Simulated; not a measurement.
Runs of the program on TaSeS. The structure is trigonal, space group P3m1 (No. 156). The conventional cell has a = 3.433 Å, b = 3.433 Å, c = 6.400 Å, α = 90.00°, β = 90.00°, γ = 120.00°. Around Ta (site symmetry 3m) lie 3 S at 2.49 Å and 3 Se at 2.62 Å. Se (site symmetry 3m) is surrounded by 3 Ta at 2.62 Å. S (site symmetry 3m) has 3 Ta at 2.49 Å as nearest neighbours. The cell comes from a database or a generator and needn't be the stable form of this composition.

```tsv
task	level	potentials or basis	k mesh	cutoff (eV)	smearing	basis error allowed	mesh quality	gap on the mesh (eV)	pressure (GPa)	largest force (eV/Å)
band structure	PBEsol	all-electron LAPW, scalar-relativistic	7 × 7 × 3	266	fermi-dirac 0.05 eV	0.002 eV/atom	coarse	-	-4.4	0.39
band structure	PBEsol	all-electron LAPW, inner shells corrected to Dirac's equation	9 × 9 × 4	266	fermi-dirac 0.05 eV	0.002 eV/atom	not flagged	-	-4.3	0.42
single point	PBEsol	all-electron LAPW, scalar-relativistic	9 × 9 × 4	289	fermi-dirac 0.05 eV	0.001 eV/atom	not flagged	none	-4.3	0.42
band structure	LDA	all-electron LAPW, scalar-relativistic	9 × 9 × 4	266	fermi-dirac 0.05 eV	0.002 eV/atom	not flagged	-	-6.8	0.62
single point	PBEsol	all-electron LAPW, scalar-relativistic	5 × 5 × 2	266	fermi-dirac 0.03 eV	0.002 eV/atom	coarse	none	(a)	0.62
```

Alike in all rows: no spin polarisation; cell as given.

Question: Estimate the missing entries.

Answer: (a) -4.0.

Caveats: some runs use coarse meshes; this functional lacks dispersion, which binds the layers, so the pressure and a relaxed spacing across them are unreliable (some runs); the k mesh is thin for a metal, which can move the energy by tens of meV per atom (some runs).

A k mesh can miss the band edges, and the runs leave out spin-orbit coupling on Se, Ta.

A gap of «none» marks a metal or a gap under the smearing width.

Not every run made on this cell is shown here.

Wall-clock times with 3 atoms in the input: PBEsol single point (2 runs), 7.3 to 29 s each; LDA band structure, 29 s; PBEsol band structure (2 runs), 28 to 40 s each. They ran on 2 threads of Arm Neoverse V1 or Arm Neoverse V2. Launch command: `dft run input.yaml --threads 2 --pin off --max-ram 8192MiB --backend cpu --events-out ev --progress --plain --runs-dir out`. Each time covers all that its run computed. The hosts were shared with other jobs. The program was a development build.
